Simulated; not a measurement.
Wanted: the native input for a run.

- Task: relaxation of cell and atoms
- Functional: PBEsol
- Potentials or basis: all-electron LAPW, scalar-relativistic
- Basis error allowed: 0.001 eV/atom
- k mesh: 11 × 11 × 11
- Occupations: fermi-dirac, width 0.05 eV
- Spin: collinear spin, ferromagnetic start
- Starting moments: [3.0, 0.0] μB
- Target pressure: 30 GPa

Crystal: FeO (Wuestite).

```
Fe O
1.0
     0.00000    2.15540    2.15540
     2.15540    0.00000    2.15540
     2.15540    2.15540    0.00000
Fe O
1 1
Direct
  0.00000 0.00000 0.00000
  0.50000 0.50000 0.50000
```

These files were run (other wordings do the same):

input.yaml

```yaml
crystal:
  lattice:
    - [0.0, 2.1554, 2.1554]
    - [2.1554, 0.0, 2.1554]
    - [2.1554, 2.1554, 0.0]
  atoms:
    - { symbol: Fe, position: [0.0, 0.0, 0.0], spin: 3.0 }
    - { symbol: O, position: [0.5, 0.5, 0.5] }
kpoints:
  mp_grid: { grid: [11, 11, 11] }
scf:
  occupations: { method: fermi_dirac, width: 0.05 }
hamiltonian:
  xc: pbesol
  pseudopotentials: { kind: all_electron, lapw: { basis_error: 0.001 } }
magnetization:
  spin_polarized: true
output:
  forces: true
  stress: true
relax:
  f_tol: 0.005
  max_steps: 60
  cell: { p_target: 30 }
```

Potentials or basis: all-electron LAPW, scalar-relativistic.

Run with:

```console
$ dft run input.yaml --threads 2 --pin off --max-ram 6144MiB --backend cpu --events-out ev --progress --plain --runs-dir out
```

Results of the run:

| Quantity | Value |
| --- | --- |
| Relaxed volume | 8.40 Å³/atom |
| Relaxed cell | a = 2.874 Å, b = 2.874 Å, c = 2.874 Å, α = 60.00°, β = 60.00°, γ = 60.00° |
| Space group after relaxing (to 0.05 Å) | Fm-3m (No. 225) |
| Energy change on relaxing (the enthalpy is what falls) | +92.8 meV/atom |
| Ionic steps | 6 |
| Pressure after relaxing | 30.0 GPa |
| Net moment | 3.68 μB per cell |
| Absolute moment | 3.69 μB per cell |
| Site moments | Fe +3.30; O +0.28 μB |

Caveat: the volume moved by over 15 %; a cell with one magnetic atom can't hold antiferromagnetic order, which such compounds often take.

Run time: 43 s on 2 threads of Arm Neoverse V1, with other jobs on the host, peak memory 0.39 GiB.
